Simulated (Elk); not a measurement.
A run of Elk 11.2.3 (patched build):

The input elk.in:

```
tasks
  2

xctype
  20

rgkmax
  8.0

gmaxvr
  14.0

lmaxapw
  9

lmaxo
  8

nrmtscf
  1.5

nempty
  8

epspot
  1e-06

epsengy
  1e-05

maxscl
  120

stype
  3

swidth
  0.001837466

epsforce
  0.002

maxatpstp
  20

tforce
  .true.

maxlatvstp
  8

sppath
  './'

avec
  6.87796848577 0.00000000000 0.00000000000
  -3.43898424293 5.95649543513 0.00000000000
  0.00000000000 0.00000000000 45.19160725662

atoms
  2
  'S.in'
  4
  0.6666666700 0.3333333400 0.3136189836   0.000 0.000 0.000
  0.3333333300 0.6666666600 0.4331624368   0.000 0.000 0.000
  0.6666666700 0.3333333400 0.5668375632   0.000 0.000 0.000
  0.3333333300 0.6666666600 0.6863810164   0.000 0.000 0.000
  'Hf.in'
  2
  0.0000000000 0.0000000000 0.3733907102   0.000 0.000 0.000
  0.0000000000 0.0000000000 0.6266092898   0.000 0.000 0.000

ngridk
  5 5 1
```

S.in

```
 'S'                                        : spsymb
 'sulphur'                                  : spname
  -16.0000                                  : spzn
   58450.91931                              : spmass
  0.500000E-06    1.8700    35.5775    400    : rminsp, rmt, rmaxsp, nrmt
   7                                        : nstsp
   1   0   1   2.00000  T                   : nsp, lsp, ksp, occsp, spcore
   2   0   1   2.00000  T
   2   1   1   2.00000  T
   2   1   2   4.00000  T
   3   0   1   2.00000  F
   3   1   1   2.00000  F
   3   1   2   2.00000  F
   1                                        : apword
    0.1500   0  F                           : apwe0, apwdm, apwve
   0                                        : nlx
  4    : nlorb
   0   2                                    : lorbl, lorbord
    0.1500   0  F                           : lorbe0, lorbdm, lorbve
    0.1500   1  F
   1   2                                    : lorbl, lorbord
    0.1500   0  F                           : lorbe0, lorbdm, lorbve
    0.1500   1  F
   0   2                                    : lorbl, lorbord
    0.1500   0  F                           : lorbe0, lorbdm, lorbve
   -0.6346   0  T
   2   2
    0.3000   0  F
    0.3000   1  F
```

The input Hf.in:

```
 'Hf'                                       : spsymb
 'hafnium'                                  : spname
  -72.0000                                  : spzn
   325367.3659                              : spmass
  0.235702E-06    2.3800    52.7922    700    : rminsp, rmt, rmaxsp, nrmt
  21                                        : nstsp
   1   0   1   2.00000  T                   : nsp, lsp, ksp, occsp, spcore
   2   0   1   2.00000  T
   2   1   1   2.00000  T
   2   1   2   4.00000  T
   3   0   1   2.00000  T
   3   1   1   2.00000  T
   3   1   2   4.00000  T
   3   2   2   4.00000  T
   3   2   3   6.00000  T
   4   0   1   2.00000  T
   4   1   1   2.00000  T
   4   1   2   4.00000  T
   4   2   2   4.00000  T
   4   2   3   6.00000  T
   4   3   3   6.00000  F
   4   3   4   8.00000  F
   5   0   1   2.00000  F
   5   1   1   2.00000  F
   5   1   2   4.00000  F
   5   2   2   2.00000  F
   6   0   1   2.00000  F
   1                                        : apword
    0.1500   0  F                           : apwe0, apwdm, apwve
   0                                        : nlx
   7                                        : nlorb
   0   2                                    : lorbl, lorbord
    0.1500   0  F                           : lorbe0, lorbdm, lorbve
    0.1500   1  F
   1   2                                    : lorbl, lorbord
    0.1500   0  F                           : lorbe0, lorbdm, lorbve
    0.1500   1  F
   2   2                                    : lorbl, lorbord
    0.1500   0  F                           : lorbe0, lorbdm, lorbve
    0.1500   1  F
   3   2                                    : lorbl, lorbord
    0.1500   0  F                           : lorbe0, lorbdm, lorbve
    0.1500   1  F
   3   2                                    : lorbl, lorbord
    0.1500   0  F                           : lorbe0, lorbdm, lorbve
   -0.5852   0  T
   0   2                                    : lorbl, lorbord
    0.1500   0  F                           : lorbe0, lorbdm, lorbve
   -2.4529   0  T
   1   2                                    : lorbl, lorbord
    0.1500   0  F                           : lorbe0, lorbdm, lorbve
   -1.2221   0  T
```

Potentials or basis: APW+lo.

Run with:

```bash
$ OMP_NUM_THREADS=8 elk
```

Hardware: 8 threads of Arm Neoverse V2, on a shared host.

Problem. How long does it take, and how much memory?

Solution. Wall time 6.8 min on 8 threads of Arm Neoverse V2, with other jobs on the host, peak memory 1.9 GiB. Counts: scf iterations 16, k points 5, basis 2039.
